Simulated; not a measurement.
**Does relaxation matter for the field gradients of TiP₂S₆?**

Start: a structure deposited in the COD, taken as it stands.

Space group Fdd2 (No. 43); a = 7.4400, b = 10.8420, c = 21.5350 Å.

```csv
site,Wyckoff,site symmetry,x,y,z
Ti,8a,..2,0.5000,0.5000,0.6001
P,16b,1,0.3657,0.8137,0.1907
S7,16b,1,0.2562,0.4859,0.6764
S11,16b,1,0.4862,0.7742,0.2715
S15,16b,1,0.4851,0.7228,0.6126
```

One atom of each set is listed; the run and its k-mesh use a cell of 18 atoms with edges of 12.06, 11.39, 6.57 Å.

Level of theory: DFT, PBE, plane waves and PAW, scalar-relativistic, collinear spin, 420 eV cutoff, Γ-centred 5×5×5 k-points, Fermi–Dirac smearing 0.02 eV. Start moments as typed (μB): 2 on each Ti, none on the rest.

The largest force at the start is 1.1 eV/Å. Relaxing the ions at fixed cell moves them by 0.050 Å at most (atom 16, S) and 0.036 Å rms.

```
site  moved (Å)                         first shell before                          first shell after  V_zz before (10²¹ V/m²)  η before
  Ti      0.017                         6 S at 2.43–2.45 Å                         6 S at 2.44–2.45 Å                    -2.16      0.02
   P      0.038          3 S at 2.00–2.06 Å, 1 P at 2.21 Å          3 S at 2.03–2.04 Å, 1 P at 2.20 Å                    -0.81      0.72
  S7      0.014   1 P at 2.06 Å, 1 Ti at 2.45 Å, angle 82°   1 P at 2.03 Å, 1 Ti at 2.45 Å, angle 82°                    16.74      0.32
 S11      0.039  1 P at 2.00 Å, 1 Ti at 2.45 Å, angle 108°  1 P at 2.04 Å, 1 Ti at 2.44 Å, angle 107°                    16.55      0.20
 S15      0.050   1 P at 2.05 Å, 1 Ti at 2.43 Å, angle 83°   1 P at 2.03 Å, 1 Ti at 2.44 Å, angle 83°                    16.97      0.31
```

Task: How do the gradients change?

Result: 

```json
{"site": "Ti", "V_zz after": "-2.27", "η after": "0.41", "change of V_zz": "-0.11"}
{"site": "P", "V_zz after": "-0.50", "η after": "0.77", "change of V_zz": "+0.31"}
{"site": "S7", "V_zz after": "16.12", "η after": "0.30", "change of V_zz": "-0.62"}
{"site": "S11", "V_zz after": "17.11", "η after": "0.17", "change of V_zz": "+0.56"}
{"site": "S15", "V_zz after": "16.01", "η after": "0.34", "change of V_zz": "-0.96"}
```

The largest change of V_zz is on S15, from 16.97 to 16.01. In per cent, |V_zz| changes by +5 on Ti, -39 on P, -6 to +3 on S (all sites that start above 0.5). Where |V_zz| stays above 0.1 and the axes keep their order, η moves most on Ti, from 0.02 to 0.41. On P V_xx and V_yy change places (or their axes turn by over 50°), so the two values of η hide a larger change.

The start moments die out, and the run ends without spin.

Of two timed runs behind this (inputs of 18 atoms), the shorter took 83 s of wall time and the longer 3.7 min, on 4 threads of Intel Xeon Platinum 8488C (Sapphire Rapids). Launch command: `dft run input.yaml --threads 4 --pin off --max-ram 8192MiB --backend cpu --events-out ev --progress --plain --runs-dir out`. The hosts were shared with other jobs. The program was a development build.
